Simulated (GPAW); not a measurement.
A run of GPAW 26.7.0 is set up as follows.

Contents of run.py:

```python
from ase.filters import FrechetCellFilter
from ase.io import read, write
from ase.optimize import FIRE
from gpaw import GPAW, PW, setup_paths

setup_paths.insert(0, '.')

atoms = read('POSCAR')

calc = GPAW(mode=PW(600),
            xc='PBEsol',
            kpts={'size': (6, 6, 3), 'gamma': True},
            occupations={'name': 'fermi-dirac', 'width': 0.05},
            nbands=18,
            convergence={'density': 1e-06, 'energy': 1e-06, 'eigenstates': 1e-10},
            maxiter=150,
            txt='gpaw.txt')
atoms.calc = calc
opt = FIRE(FrechetCellFilter(atoms), trajectory='relax.traj', logfile='-')
done = opt.run(fmax=0.02, steps=60)
calc.write('gs.gpw')
write('result.traj', atoms)
print('Converged:', done)
print('Cell:', atoms.cell.cellpar().round(4))
print('Volume:', round(atoms.get_volume(), 4))
print(atoms.get_scaled_positions().round(5))
```

The input POSCAR:

```
GaP
1.0
    3.8417188846      0.0000000000      0.0000000000
   -1.9208594423      3.3270261483      0.0000000000
    0.0000000000      0.0000000000      6.3329327300
Ga P
2 2
Direct
    0.3333333333      0.6666666667      0.0000544900
    0.6666666667      0.3333333333      0.5000544900
    0.3333333333      0.6666666667      0.3739455100
    0.6666666667      0.3333333333      0.8739455100
```

Potentials or basis: PAW data sets generated in the run's folder for this functional, pw.

Launch:

```console
$ gpaw-setup -f PBEsol Ga P
$ OMP_NUM_THREADS=1 python run.py
```

(1) Predict the relaxed cell.

(2) What does it give for the relaxed volume?

## Answers

(1) a = 3.865 Å, b = 3.865 Å, c = 6.369 Å, α = 90.00°, β = 90.00°, γ = 120.00°.

(2) 20.60 Å³/atom.

Caveat: the data sets keep Ga 3d, Li 1s and Be 1s frozen, and some such compounds lay over 1.5 % in volume off other programs; the real-space grid changes only in steps as the cell moves; an odd mesh through Γ misses points on the zone boundary, where band edges often lie.

Timing: the PBEsol cell relaxation behind this (4 atoms in its input) took 94 s of wall time on one thread of Arm Neoverse V1. The host was shared with other jobs.
